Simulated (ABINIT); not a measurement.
Crystal: LiHg.

```
Hg Li
1.0
     3.28700    0.00000    0.00000
     0.00000    3.28700    0.00000
     0.00000    0.00000    3.28700
Hg Li
1 1
Direct
  0.50000 0.50000 0.50000
  0.00000 0.00000 0.00000
```

- Program: ABINIT 10.8.3 (patched build)
- Task: relaxation of cell and atoms
- Functional: PBE
- Potentials or basis: PseudoDojo NC SR PBE v0.4.1 standard
- Cutoff: 1007 eV
- k mesh: 6 × 6 × 6
- Occupations: fermi-dirac, width 0.05 eV
- Spin: no spin polarisation

At the start: pressure 2.2 GPa; volume 17.76 Å³/atom.

Q: Where does the relaxation end?

A: Over 5 steps the energy falls by 6.9 meV/atom and the volume is 18.81 Å³/atom (+6.0 %); space group Pm-3m (No. 221, to 0.05 Å).

The path:
| step | energy change (eV) | largest force (eV/Å) | pressure (GPa) | volume (Å³) |
| --- | --- | --- | --- | --- |
| 1 | 0.0000 | 0.0000 | 2.21 | 35.51 |
| 2 | -0.0031 | 0.0000 | 1.92 | 35.75 |
| 3 | -0.0137 | 0.0000 | 0.14 | 37.48 |
| 4 | -0.0138 | 0.0000 | 0.01 | 37.62 |
| 5 | -0.0138 | 0.0000 | 0.00 | 37.63 |

Final structure:
```cif
data_structure
_symmetry_space_group_name_H-M 'P 1'
_symmetry_Int_Tables_number 1
_cell_length_a 3.3510
_cell_length_b 3.3510
_cell_length_c 3.3510
_cell_angle_alpha 90.000
_cell_angle_beta 90.000
_cell_angle_gamma 90.000
_cell_volume 37.63
loop_
_atom_site_label
_atom_site_type_symbol
_atom_site_fract_x
_atom_site_fract_y
_atom_site_fract_z
_atom_site_occupancy
Hg1 Hg 0.50000 0.50000 0.50000 1
Li1 Li 0.00000 0.00000 0.00000 1
```

Cost: the PBE cell relaxation behind this (2 atoms in its input) took 2.9 min (wall time) on one thread of Intel Xeon at 2.7 GHz. The command was `abinit run.abi > log 2>&1`. The host was shared, so the time is rough.
